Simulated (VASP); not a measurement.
A run of VASP 6.6.1 is set up as follows.

The input INCAR:

```
ALGO = Normal
EDIFF = 1E-7
EDIFFG = -0.005
ENCUT = 600
GGA = PS
IBRION = 2
ISIF = 3
ISMEAR = 0
LASPH = True
LCHARG = False
LREAL = False
LWAVE = False
NELM = 60
NSW = 90
PREC = Accurate
SIGMA = 0.1
```

The input KPOINTS:

```
k-points
0
Gamma
  12 12 6
```

POSCAR

```
GaAs
1.0
    3.9935904400      0.0000000000      0.0000000000
   -1.9967952200      3.4585507800      0.0000000000
    0.0000000000      0.0000000000      6.5861091900
Ga As
2 2
Direct
    0.3333333300      0.6666666700      0.9999841000
    0.6666666700      0.3333333300      0.4999841000
    0.3333333300      0.6666666700      0.3740159000
    0.6666666700      0.3333333300      0.8740159000
```

Potentials or basis: VASP PAW PBE potentials, release 64 (Ga_d, As).

Run with:

```bash
$ cat potpaw_PBE.64/Ga_d/POTCAR potpaw_PBE.64/As/POTCAR > POTCAR
$ mpirun -np 1 vasp_std > vasp.out
```

Q: What does it give for the band gap on the k mesh?

A: 0.43 eV, direct.

Q: Estimate the relaxed cell.

A: a = 3.991 Å, b = 3.991 Å, c = 6.580 Å, α = 90.00°, β = 90.00°, γ = 120.00°.

Q: Predict the space group after relaxing (to 0.05 Å).

A: P6_3mc (No. 186).

Q: Estimate the relaxed volume.

A: 22.69 Å³/atom.

The path:
| step | energy change (eV) | largest force (eV/Å) | pressure (GPa) | volume (Å³) |
| --- | --- | --- | --- | --- |
| 1 | 0.0000 | 0.0053 | -0.17 | 90.97 |
| 2 | -0.0001 | 0.0021 | 0.09 | 90.64 |
| 3 | -0.0001 | 0.0010 | -0.02 | 90.76 |

Caveat: the PAW data sets were made with another functional, which shifts forces and pressure a little. A hybrid or GW would open this gap; PBEsol tends to underestimate it.

Time and hardware: the PBEsol cell relaxation behind this (4 atoms in its input) took 2 min (wall time) on one MPI rank of Intel Xeon 6975P-C (Granite Rapids). The host was shared with other jobs, which can slow a run.
